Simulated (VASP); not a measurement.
# TaS2 (P6_3/mmc) in VASP: a series of runs

Runs on TaS2. Level: LDA+U. Tasks: single point.

All numbers are computed with VASP 6.6.1; they aren't measurements. Logs are shortened: lines on timing, memory, paths and dates and some standing lists are left out, and cuts for length are marked.

## 1. Starting point

Symmetry: P6_3/mmc, No. 194, hexagonal system. Conventional cell: a = 3.314 Å, b = 3.314 Å, c = 12.097 Å, α = 90.00°, β = 90.00°, γ = 120.00°. Ta (site symmetry -6m2) is surrounded by 6 S at 2.47 Å. S (site symmetry 3m) has 3 Ta at 2.47 Å as nearest neighbours.

## 2. Single point, LDA+U, collinear spin, typed start

INCAR reads:

```
SYSTEM = TaS2
  ALGO = Fast
  EDIFF = 1E-6
  ENCUT = 520
  ISIF = 2
  ISMEAR = 0
  ISPIN = 2
  LASPH = .TRUE.
  LCHARG = .FALSE.
  LDAU = .TRUE.
  LDAUJ = 0 0
  LDAUL = 2 -1
  LDAUPRINT = 1
  LDAUTYPE = 2
  LDAUU = 8 0
  LMAXMIX = 4
  LORBIT = 11
  LREAL = .FALSE.
  LWAVE = .FALSE.
  MAGMOM = 1 -1 0 0 0 0
  NBANDS = 36
  NELM = 150
  PREC = Accurate
  SIGMA = 0.05
```

KPOINTS reads:

```
k-points
0
G
  7 7 2
  0 0 0
```

POSCAR reads:

```
TaS2
1.0
    3.3140005200      0.0000000000      0.0000000000
   -1.6570002600      2.8700086400      0.0000000000
    0.0000000000      0.0000000000     12.0969990500
Ta S
2 4
Direct
    0.0000000000      0.0000000000      0.2500000000
    0.0000000000      0.0000000000      0.7500000000
    0.3333333333      0.6666666667      0.1212000000
    0.6666666667      0.3333333333      0.6212000000
    0.3333333333      0.6666666667      0.3788000000
    0.6666666667      0.3333333333      0.8788000000
```

Potentials or basis: VASP PAW LDA potentials, release 64 (Ta_pv, S).

On the command line:

```console
$ cat potpaw_LDA.64/Ta_pv/POTCAR potpaw_LDA.64/S/POTCAR > POTCAR
$ mpirun -np 1 vasp_std > vasp.out
```

OUTCAR:

```text
SYSTEM = TaS2
   EDIFF = 1E-6
   ENCUT = 520
   ISIF = 2
   ISMEAR = 0
   ISPIN = 2
   LASPH = .TRUE.
   LORBIT = 11
   LREAL = .FALSE.
   NELM = 150
   PREC = Accurate

 ion  position               nearest neighbor table
   1  0.000  0.000  0.250-   3 2.47   5 2.47   3 2.47   5 2.47   3 2.47   5 2.47
   2  0.000  0.000  0.750-   4 2.47   6 2.47   4 2.47   6 2.47   4 2.47   6 2.47
   3  0.333  0.667  0.121-   1 2.47   1 2.47   1 2.47
   4  0.667  0.333  0.621-   2 2.47   2 2.47   2 2.47
   5  0.333  0.667  0.379-   1 2.47   1 2.47   1 2.47
   6  0.667  0.333  0.879-   2 2.47   2 2.47   2 2.47

  LATTYP: Found a hexagonal cell.
 ALAT       =     3.3140005200
 C/A-ratio  =     3.6502707157

  Lattice vectors:

 A1 = (   3.3140005200,   0.0000000000,   0.0000000000)
 A2 = (  -1.6570002600,   2.8700086400,   0.0000000000)
 A3 = (   0.0000000000,   0.0000000000,  12.0969990500)

Analysis of symmetry for initial positions (statically):
=====================================================================
 Subroutine PRICEL returns:
 Original cell was already a primitive cell.

 Routine SETGRP: Setting up the symmetry group for a
 hexagonal supercell.

 Subroutine GETGRP returns: Found 24 space group operations
 (whereof 12 operations were pure point group operations)
 out of a pool of 24 trial point group operations.

The static configuration has the point symmetry D_3d.
 The point group associated with its full space group is D_6h.

Analysis of symmetry for dynamics (positions and initial velocities):
=====================================================================
 Subroutine PRICEL returns:
 Original cell was already a primitive cell.

 Routine SETGRP: Setting up the symmetry group for a
 hexagonal supercell.

 Subroutine GETGRP returns: Found 24 space group operations
 (whereof 12 operations were pure point group operations)
 out of a pool of 24 trial point group operations.

The dynamic configuration has the point symmetry D_3d.
 The point group associated with its full space group is D_6h.

Analysis of structural, dynamic, and magnetic symmetry:
=====================================================================
 Subroutine PRICEL returns:
 Original cell was already a primitive cell.

 Routine SETGRP: Setting up the symmetry group for a
 hexagonal supercell.

 Subroutine GETGRP returns: Found 24 space group operations
 (whereof 12 operations were pure point group operations)
 out of a pool of 24 trial point group operations.

The overall configuration has the point symmetry D_3d.
 The point group associated with its full space group is D_6h.

 Subroutine INISYM returns: Found 24 space group operations
 (whereof 12 operations are pure point group operations),
 and found     1 'primitive' translations

----------------------------------------------------------------------------------------

                                     Primitive cell

  volume of cell :     115.0571

  direct lattice vectors                    reciprocal lattice vectors
     3.314000520  0.000000000  0.000000000     0.301750104  0.174215503  0.000000000
    -1.657000260  2.870008640  0.000000000     0.000000000  0.348431007  0.000000000
     0.000000000  0.000000000 12.096999050     0.000000000  0.000000000  0.082665130

  length of vectors
     3.314000520  3.314000521 12.096999050     0.348431007  0.348431007  0.082665130

  position of ions in fractional coordinates (direct lattice)
     0.000000000  0.000000000  0.250000000
     0.000000000  0.000000000  0.750000000
     0.333333333  0.666666667  0.121200000
     0.666666667  0.333333333  0.621200000
[... 148 lines left out ...]
  o =  0.2417  v =  0.0000 -0.0000 -0.0000 -1.0000 -0.0000  0.0000  0.0000  0.0000  0.0000  0.0000      0.0000  0.0000  0.0000  0.0000  0.0000  0.0000  0.0000  0.0000  0.0000  0.0000
  o =  0.2417  v =  0.0000  1.0000  0.0000 -0.0000 -0.0000  0.0000  0.0000  0.0000  0.0000  0.0000      0.0000  0.0000  0.0000  0.0000  0.0000  0.0000  0.0000  0.0000  0.0000  0.0000
  o =  0.2722  v =  0.0000 -0.0000 -0.0000 -0.0000 -1.0000  0.0000  0.0000  0.0000  0.0000  0.0000      0.0000  0.0000  0.0000  0.0000  0.0000  0.0000  0.0000  0.0000  0.0000  0.0000
  o =  0.2722  v =  1.0000  0.0000  0.0000  0.0000  0.0000  0.0000  0.0000  0.0000  0.0000  0.0000      0.0000  0.0000  0.0000  0.0000  0.0000  0.0000  0.0000  0.0000  0.0000  0.0000

atom =   2  type =  1  l = 2

 onsite density matrix

spin component  1

  0.1329 -0.0000  0.0000  0.0000 -0.0000
 -0.0000  0.2307  0.0000 -0.0000  0.0000
  0.0000  0.0000  0.0847 -0.0000  0.0000
  0.0000 -0.0000 -0.0000  0.2307 -0.0000
 -0.0000  0.0000  0.0000 -0.0000  0.1329

spin component  2

  0.2722  0.0000 -0.0000 -0.0000 -0.0000
  0.0000  0.2417 -0.0000 -0.0000 -0.0000
 -0.0000 -0.0000  0.2224 -0.0000  0.0000
 -0.0000 -0.0000 -0.0000  0.2417  0.0000
 -0.0000 -0.0000  0.0000  0.0000  0.2722

 occupancies and eigenvectors

  o =  0.0847  v =  0.0000 -0.0000 -1.0000 -0.0000  0.0000  0.0000  0.0000  0.0000  0.0000  0.0000      0.0000  0.0000  0.0000  0.0000  0.0000  0.0000  0.0000  0.0000  0.0000  0.0000
  o =  0.1329  v =  0.0000  0.0000 -0.0000 -0.0000 -1.0000  0.0000  0.0000  0.0000  0.0000  0.0000      0.0000  0.0000  0.0000  0.0000  0.0000  0.0000  0.0000  0.0000  0.0000  0.0000
  o =  0.1329  v =  1.0000  0.0000  0.0000  0.0000  0.0000  0.0000  0.0000  0.0000  0.0000  0.0000      0.0000  0.0000  0.0000  0.0000  0.0000  0.0000  0.0000  0.0000  0.0000  0.0000
  o =  0.2224  v =  0.0000  0.0000  0.0000  0.0000  0.0000  0.0000  0.0000  1.0000  0.0000 -0.0000      0.0000  0.0000  0.0000  0.0000  0.0000  0.0000  0.0000  0.0000  0.0000  0.0000
  o =  0.2307  v =  0.0000  0.0000 -0.0000  1.0000 -0.0000  0.0000  0.0000  0.0000  0.0000  0.0000      0.0000  0.0000  0.0000  0.0000  0.0000  0.0000  0.0000  0.0000  0.0000  0.0000
  o =  0.2307  v =  0.0000 -1.0000  0.0000  0.0000 -0.0000  0.0000  0.0000  0.0000  0.0000  0.0000      0.0000  0.0000  0.0000  0.0000  0.0000  0.0000  0.0000  0.0000  0.0000  0.0000
  o =  0.2417  v =  0.0000  0.0000  0.0000  0.0000  0.0000  0.0000 -0.0000 -0.0000 -1.0000 -0.0000      0.0000  0.0000  0.0000  0.0000  0.0000  0.0000  0.0000  0.0000  0.0000  0.0000
  o =  0.2417  v =  0.0000  0.0000  0.0000  0.0000  0.0000  0.0000  1.0000 -0.0000 -0.0000 -0.0000      0.0000  0.0000  0.0000  0.0000  0.0000  0.0000  0.0000  0.0000  0.0000  0.0000
  o =  0.2722  v =  0.0000  0.0000  0.0000  0.0000  0.0000  0.0000 -0.0000 -0.0000  0.0000 -1.0000      0.0000  0.0000  0.0000  0.0000  0.0000  0.0000  0.0000  0.0000  0.0000  0.0000
  o =  0.2722  v =  0.0000  0.0000  0.0000  0.0000  0.0000  1.0000  0.0000  0.0000  0.0000  0.0000      0.0000  0.0000  0.0000  0.0000  0.0000  0.0000  0.0000  0.0000  0.0000  0.0000

 number of electron      45.9999997 magnetization       0.0000000

 Free energy of the ion-electron system (eV)
  ---------------------------------------------------
  ext. energy  EPLUGINS =         0.00000000
  ---------------------------------------------------
  free energy    TOTEN  =       -37.36413978 eV

  energy without entropy =      -37.36164324  energy(sigma->0) =      -37.36289151

 E-fermi :   5.5118     XC(G=0): -10.8221

 val. band max:        5.3024431884   @ k =   0.2857   0.2857   0.5000
 cond. band min:       5.5433644214   @ k =   0.2857  -0.0000   0.0000
 fundamental gap:      0.2409212330
 Fermi energy:         5.5117839768

 spin component 1

 k-point     1 :       0.0000    0.0000    0.0000
  band No.  band energies     occupation
      1     -31.1213      1.00000
      2     -31.0045      1.00000
      3     -31.0045      1.00000
      4     -30.9254      1.00000
      5     -30.7430      1.00000
      6     -30.7430      1.00000
[... 597 lines left out ...]
     34      11.8789      0.00000
     35      12.4761      0.00000
 Fermi energy:         5.5117839768

 spin component 2

 k-point     1 :       0.0000    0.0000    0.0000
  band No.  band energies     occupation
      1     -31.1213      1.00000
      2     -31.0045      1.00000
      3     -31.0045      1.00000
      4     -30.9254      1.00000
      5     -30.7430      1.00000
      6     -30.7430      1.00000
[... 597 lines left out ...]
     34      11.8789      0.00000
     35      12.4761      0.00000
 [bands above 35 left out]

------------------------ aborting loop because EDIFF is reached ----------------------------------------

  FORCE on cell =-STRESS in cart. coord.  units (eV):
  Direction    XX          YY          ZZ          XY          YZ          ZX
  --------------------------------------------------------------------------------------
  -------------------------------------------------------------------------------------
  Total        4.2590941      4.2590941      4.0747136      0.0000000      0.0000000      0.0000000
  in kB       59.3081519     59.3081519     56.7406430      0.0000000      0.0000000      0.0000000
  external PRESSURE =      58.4523156 kB  Pullay stress =       0.0000000 kB

 VOLUME and BASIS-vectors are now :
 -----------------------------------------------------------------------------
  energy-cutoff  :      520.00
  volume of cell :      115.06
      direct lattice vectors                 reciprocal lattice vectors
     3.314000520  0.000000000  0.000000000     0.301750104  0.174215503  0.000000000
    -1.657000260  2.870008640  0.000000000     0.000000000  0.348431007  0.000000000
     0.000000000  0.000000000 12.096999050     0.000000000  0.000000000  0.082665130

 POSITION                                       TOTAL-FORCE (eV/Angst)
 -----------------------------------------------------------------------------------
      0.00000      0.00000      3.02425         0.000000     -0.000000     -0.000000
      0.00000      0.00000      9.07275        -0.000000      0.000000     -0.000000
     -0.00000      1.91334      1.46616        -0.000000      0.000000     -0.717935
      1.65700      0.95667      7.51466         0.000000     -0.000000     -0.717935
     -0.00000      1.91334      4.58234        -0.000000      0.000000      0.717935
      1.65700      0.95667     10.63084         0.000000     -0.000000      0.717935
 -----------------------------------------------------------------------------------
    total drift:                                0.000000      0.000000      0.000000

  FREE ENERGIE OF THE ION-ELECTRON SYSTEM (eV)
  ---------------------------------------------------
  free  energy   TOTEN  =       -37.3641397803 eV

  energy  without entropy=      -37.3616432370  energy(sigma->0) =      -37.36289151

 total charge

# of ion       s       p       d       tot
------------------------------------------
    1        0.334   6.251   2.022   8.606
    2        0.334   6.251   2.022   8.606
    3        1.350   2.412   0.000   3.762
    4        1.350   2.412   0.000   3.762
    5        1.350   2.412   0.000   3.762
    6        1.350   2.412   0.000   3.762
--------------------------------------------------
tot          6.066  22.151   4.043  32.259

 magnetization (x)

# of ion       s       p       d       tot
------------------------------------------
    1        0.004   0.009   0.432   0.446
    2       -0.004  -0.009  -0.432  -0.446
    3       -0.000   0.002   0.000   0.002
    4        0.000  -0.002   0.000  -0.002
    5       -0.000   0.002   0.000   0.002
    6        0.000  -0.002   0.000  -0.002
--------------------------------------------------
tot          0.000   0.000   0.000   0.000
```

Run time: 2 min. Hardware: 1 thread of AMD EPYC 9R45 (Zen 5), shared host; peak memory 0.23 GiB.

What came out:

```
Free energy                                           : -37.3641 eV
Pressure                                              : 5.8 GPa
Largest force                                         : 0.718 eV/Å
Band gap on the k mesh                                : none (metal or under the smearing width)
Net moment                                            : 0.00 μB per cell
Site moments                                          : Ta +0.45, -0.45; S +0.00, -0.00 μB
Valence electrons inside the program's atomic spheres : Ta 8.61; S 3.76
```

Forces on the atoms (eV/Å):
```
Ta   0.000  0.000  0.000
Ta   0.000  0.000  0.000
S    0.000  0.000 -0.718
S    0.000  0.000 -0.718
S    0.000  0.000  0.718
S    0.000  0.000  0.718
```

Eigenvalues of the final occupation matrices:
| site | spin | trace | eigenvalues |
| --- | --- | --- | --- |
| site 1 d | 1 | 1.25 | 0.22 0.24 0.24 0.27 0.27 |
| site 1 d | 2 | 0.81 | 0.08 0.13 0.13 0.23 0.23 |
| site 2 d | 1 | 0.81 | 0.08 0.13 0.13 0.23 0.23 |
| site 2 d | 2 | 1.25 | 0.22 0.24 0.24 0.27 0.27 |

## 3. Single point, LDA+U, collinear spin, twin_end start

INCAR reads:

```
SYSTEM = TaS2
PREC = Accurate
ENCUT = 520
EDIFF = 1E-6
ISMEAR = 0
SIGMA = 0.05
LREAL = .FALSE.
LASPH = .TRUE.
NELM = 150
ALGO = Normal
ISIF = 2
LWAVE = .FALSE.
LCHARG = .TRUE.
ISPIN = 2
MAGMOM = 0.72 -0.72 -0.08 0.08 -0.08 0.08
LORBIT = 11
LMAXMIX = 4
LDAU = .TRUE.
LDAUTYPE = 2
LDAUL = 2 -1
LDAUU = 8 0
LDAUJ = 0 0
LDAUPRINT = 1
LELF = .TRUE.
LVHAR = .TRUE.
NBANDS = 36
```

KPOINTS reads:

```
Automatic mesh
0
G
  7 7 2
  0 0 0
```

POSCAR is that of step 2.

Potentials or basis: VASP PAW LDA potentials, release 64 (Ta_pv, S).

On the command line:

```console
$ cat potpaw_LDA.64/Ta_pv/POTCAR potpaw_LDA.64/S/POTCAR > POTCAR
$ mpirun -np 1 vasp_std > vasp.out
```

It took 2 min on 1 thread of AMD EPYC 9R45 (Zen 5), shared host; peak memory 0.24 GiB.

It converged, with:

```yaml
Free_energy: -37.3641 eV
Pressure: 5.8 GPa
Largest_force: 0.718 eV/Å
Band_gap_on_the_k_mesh: none (metal or under the smearing width)
Net_moment: 0.00 μB per cell
Site_moments: Ta +0.45, -0.45; S +0.00, -0.00 μB
Valence_electrons_inside_the_program's_atomic_spheres: Ta 8.61; S 3.76
```

Forces in eV/Å, atoms in the order of the input:
```
Ta   0.000  0.000  0.000
Ta   0.000  0.000  0.000
S    0.000  0.000 -0.718
S    0.000  0.000 -0.718
S    0.000  0.000  0.718
S    0.000  0.000  0.718
```

Stress tensor (GPa, compression positive):
```
5.93 0.00 0.00
0.00 5.93 0.00
0.00 0.00 5.67
```

Levels at points of the mesh, in eV from the Fermi level:
Spin up:
```
           k point  band 19  band 20  band 21  band 22  band 23  band 24  band 25  band 26  band 27  band 28
(0.00, 0.00, 0.00)    -1.77    -1.64    -1.64    -0.81     0.49     1.83     2.78     2.78     2.81     2.81
(0.00, 0.00, 0.50)    -1.77    -1.77    -1.64    -1.64     0.99     1.75     2.75     2.75     2.84     2.84
```
Spin down:
| k point | band 20 | band 21 | band 22 | band 23 | band 24 | band 25 | band 26 | band 27 |
| --- | --- | --- | --- | --- | --- | --- | --- | --- |
| (0.00, 0.00, 0.00) | -1.64 | -1.64 | -0.81 | 0.49 | 1.83 | 2.78 | 2.78 | 2.81 |
| (0.00, 0.00, 0.50) | -1.77 | -1.64 | -1.64 | 0.99 | 1.75 | 2.75 | 2.75 | 2.84 |

Eigenvalues of the final occupation matrices:
| site | spin | trace | eigenvalues |
| --- | --- | --- | --- |
| site 1 d | 1 | 1.25 | 0.22 0.24 0.24 0.27 0.27 |
| site 1 d | 2 | 0.81 | 0.08 0.13 0.13 0.23 0.23 |
| site 2 d | 1 | 0.81 | 0.08 0.13 0.13 0.23 0.23 |
| site 2 d | 2 | 1.25 | 0.22 0.24 0.24 0.27 0.27 |

Spin-orbit coupling is left out, which matters for the levels of Ta. The state reached can hang on the start; a lower one may exist.
